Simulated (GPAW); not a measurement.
A run of GPAW 26.7.0 is set up as follows.

The input run.py:

```python
from ase import Atoms
from ase.dft.bandgap import bandgap
from ase.io import write
from ase.units import GPa
from gpaw import GPAW, PW, setup_paths

setup_paths.insert(0, '.')

atoms = Atoms(['Au', 'Rb'],
              cell=[[4.098, 0.0, 0.0],
                    [0.0, 4.098, 0.0],
                    [0.0, 0.0, 4.098]],
              scaled_positions=[[0.0, 0.0, 0.0],
                                [0.5, 0.5, 0.5]],
              pbc=True)

calc = GPAW(mode=PW(600),
            xc='PBEsol',
            kpts={'size': (7, 7, 7), 'gamma': True},
            occupations={'name': 'fermi-dirac', 'width': 0.05},
            setups={'Au': ':d,8.0'},
            nbands=20,
            convergence={'density': 1e-05, 'energy': 1e-05},
            maxiter=150,
            txt='gpaw.txt')
atoms.calc = calc
energy = atoms.get_potential_energy()
forces = atoms.get_forces()
stress = atoms.get_stress()
calc.write('gs.gpw')
write('result.traj', atoms)
print(f'Energy: {energy:.6f} eV')
print('Forces (eV/A):')
print(forces.round(4))
print('Stress (GPa):', (stress / GPa).round(3))
print('Fermi level:', round(calc.get_fermi_level(), 4), 'eV')
print(f'Gap: {bandgap(calc)[0]:.4f} eV, direct: {bandgap(calc, direct=True)[0]:.4f} eV')

path = atoms.cell.bandpath('GXMGRX,MR', npoints=60, eps=1e-4)
bs_calc = calc.fixed_density(kpts=path, symmetry='off', nbands=34,
                             convergence={'bands': 'CBM+6.0', 'eigenstates': 1e-6}, txt='bands.txt')
bs = bs_calc.band_structure()
bs.write('bs.json')
print(f'Gap on the path: {bandgap(bs_calc)[0]:.4f} eV')
```

Potentials or basis: PAW data sets generated in the run's folder for this functional, pw.

Run with:

```sh
$ gpaw-setup -f PBEsol Au Rb
$ OMP_NUM_THREADS=1 python run.py
```

Problem. Estimate the band gap along the path.

Solution. None (metal or under the smearing width).

Problem. What does it give for the pressure?

Solution. -0.1 GPa.

Levels at the corners of the path, in eV from the Fermi level:
| point | band 8 | band 9 | band 10 | band 11 | band 12 | band 13 |
| --- | --- | --- | --- | --- | --- | --- |
| Γ | -5.47 | -5.47 | -3.93 | 3.96 | 3.96 | 6.29 |
| X | -5.49 | -5.45 | -1.71 | -0.08 | 4.13 | 4.65 |
| M | -5.59 | -5.30 | -1.47 | 2.40 | 2.40 | 3.85 |
| Γ | -5.47 | -5.47 | -3.93 | 3.96 | 3.96 | 6.29 |
| R | -5.29 | -5.29 | 0.43 | 1.41 | 1.41 | 1.41 |
| X | -5.49 | -5.45 | -1.71 | -0.08 | 4.13 | 4.65 |
| M | -5.59 | -5.30 | -1.47 | 2.40 | 2.40 | 3.85 |
| R | -5.29 | -5.29 | 0.43 | 1.41 | 1.41 | 1.41 |

Caveat: with these Cu and Au data sets, volumes or pressures lay over 1.5 % or 2 GPa off other programs in two to four cells of ten; spin-orbit coupling is left out, which moves the levels of the heavy elements; U without spin polarisation on a metal has little footing; the U is typed as a test and isn't derived for this compound.

The PBEsol+U band structure behind this (2 atoms in its input) took 1.7 min of wall time on one thread of Intel Xeon at 2.5 GHz (Skylake/Cascade Lake). The host was shared with other jobs.
